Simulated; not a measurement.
Runs of the program on HgS. It takes space group F-43m (No. 216, cubic). Conventional cell: a = 5.852 Å, b = 5.852 Å, c = 5.852 Å, α = 90.00°, β = 90.00°, γ = 90.00°. Around Hg (site symmetry -43m) lie 4 S at 2.53 Å. Around S (site symmetry -43m) lie 4 Hg at 2.53 Å. Measurements of this composition are mostly on another form, of space group No. 152.

```csv
task,level,spin,cell,k mesh,cutoff (eV),smearing,points for each segment of the path,atoms under strain,q mesh,gap on the mesh (eV),pressure (GPa)
band structure,r2SCAN,"SOC, no magnetisation",as given,6 × 6 × 6,500,fermi-dirac 0.05 eV,14,-,-,(a),1.8
single point,PBE,off,as given,8 × 8 × 8,420,gaussian 0.024 eV,-,-,-,none,4.3
band structure,BLYP,off,as given,8 × 8 × 8,420,fermi-dirac 0.05 eV,14,-,-,none,8.4
single point,PBE,off,as given,8 × 8 × 8,420,gaussian 0.017 eV,-,-,-,none,4.3
single point,PBE,off,as given,8 × 8 × 8,420,gaussian 0.013 eV,-,-,-,none,4.3
elastic constants,PBEsol,off,as given,6 × 6 × 6,420,fermi-dirac 0.05 eV,-,relaxed,-,none,(b)
single point,PBE,off,as given,8 × 8 × 8,420,gaussian 0.022 eV,-,-,-,none,4.3
band structure,r2SCAN,off,as given,8 × 8 × 8,500,fermi-dirac 0.05 eV,14,-,-,none,2.5
phonons,LDA,off,as given,6 × 6 × 6,420,fermi-dirac 0.05 eV,8,-,2 × 2 × 2,none,-
single point,PBE,off,as given,8 × 8 × 8,420,gaussian 0.02 eV,-,-,-,none,4.3
relaxation of cell and atoms,PBE+D3(BJ),off,relaxed,8 × 8 × 8,420,fermi-dirac 0.05 eV,-,-,-,-,0.0
single point,PBE,off,as given,8 × 8 × 8,420,gaussian 0.014 eV,-,-,-,none,4.3
```

Alike in all rows: potentials or basis built-in PAW.

Fill in the values left out.

(a) 0.12; (b) 0.8.

Caveats: the PAW data sets come from PBE, with cores solved anew for the run's functional, which leaves a small shift of forces and pressure (some runs); spin-orbit coupling is left out, which moves the levels of the heavy elements (some runs); the k mesh misses the band edges, so the gap on the mesh is wider than the one along the path (some runs); elastic constants of metals need much finer meshes, so these are rough (some runs); the plane-wave basis is chosen anew once the cell has moved, so the energies of steps on either side of that aren't comparable (some runs).

A k mesh can miss the band edges, and rows without SOC leave out spin-orbit coupling on Hg.

A gap of «none» marks a metal or a gap under the smearing width.

Wall time of the runs: PBE single point (6 runs, 2 atoms), 1.9 to 2.7 s each; BLYP band structure (2 atoms), 5.8 s; PBE+D3(BJ) cell relaxation (2 atoms), 7.2 s; r2SCAN band structure (2 atoms), 17 s; PBEsol elastic-constant run (2 atoms), 22 s; LDA phonon run, 33 s; r2SCAN band structure with spin-orbit coupling (2 atoms), 55 s. They ran on 2 threads of Intel Xeon at 2.5 GHz (Skylake/Cascade Lake). Launch command: `dft run input.yaml --threads 2 --pin off --max-ram 5632MiB --backend cpu --events-out ev --progress --plain --runs-dir out`. This isn't a like-for-like benchmark. The hosts were shared, and the program was a development build.
